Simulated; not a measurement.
## Compressing ScPt₃: a fit and a missing row

ScPt₃, Pm-3m, a = 3.977 Å. The structure is a COD entry; whether it is the stable form wasn't checked. The program: r2SCAN, PAW, 500 eV, Γ-centred 10×10×10 mesh on 4 atoms, Gaussian smearing 0.10 eV; no spin polarisation. Symmetry fixes shape and atoms, so the cell is only scaled; pressure is positive in compression.

| V (Å³/atom) | P (GPa) |
| --- | --- |
| 13.841 | 38.65 |
| 14.313 | 26.24 |
| 14.784 | ? |
| 15.256 | 7.22 |
| 15.728 | 0.01 |
| 16.200 | -5.99 |
| 16.672 | -10.97 |
| 17.301 | -16.33 |

Take V0 = 15.728 Å³/atom, count pressures from its P0 = 0.01 GPa, fit the third-order Birch–Murnaghan form to the other rows, and predict the missing pressure.

With the Eulerian strain f = ½[(V0/V)^(2/3) − 1] and y = (P − P0)/[3f(1 + 2f)^(5/2)], the form is the line y = B0 + 1.5 B0 (B0′ − 4) f. Rows (f, y): 0.04447, 234.1; 0.03243, 230.4; 0.01026, 222.6; -0.00976, 215.3; -0.01906, 211.6; -0.03079, 207.4. Means f = 0.004592, y = 220.23; Σ(Δf)² = 0.004415, ΣΔfΔy = 1.578; the slope is their ratio. y = 218.6 + 357.6 f GPa, so B0 = 218.6 GPa and B0′ = 4 + 2 × (357.6)/(3 × 218.6) = 5.09. At V = 14.784, f = 0.02106, y = 226.13 and P = 15.85 GPa. The run gave 15.87 GPa, so the fit is 0.02 GPa too low, within the rms miss on the fitted rows (0.03 GPa).

Spin–orbit coupling is left out, which can shift energies with elements as heavy as these.

Wall-clock times with 4 atoms in the input, where recorded: r2SCAN single point (7 runs), 16 to 21 s each; r2SCAN cell relaxation, 92 s. They ran on one thread of Arm Neoverse V1 or Intel Xeon Platinum 8259CL (Skylake/Cascade Lake). Each time covers all that its run computed. The hosts were shared, and the program was a development build.
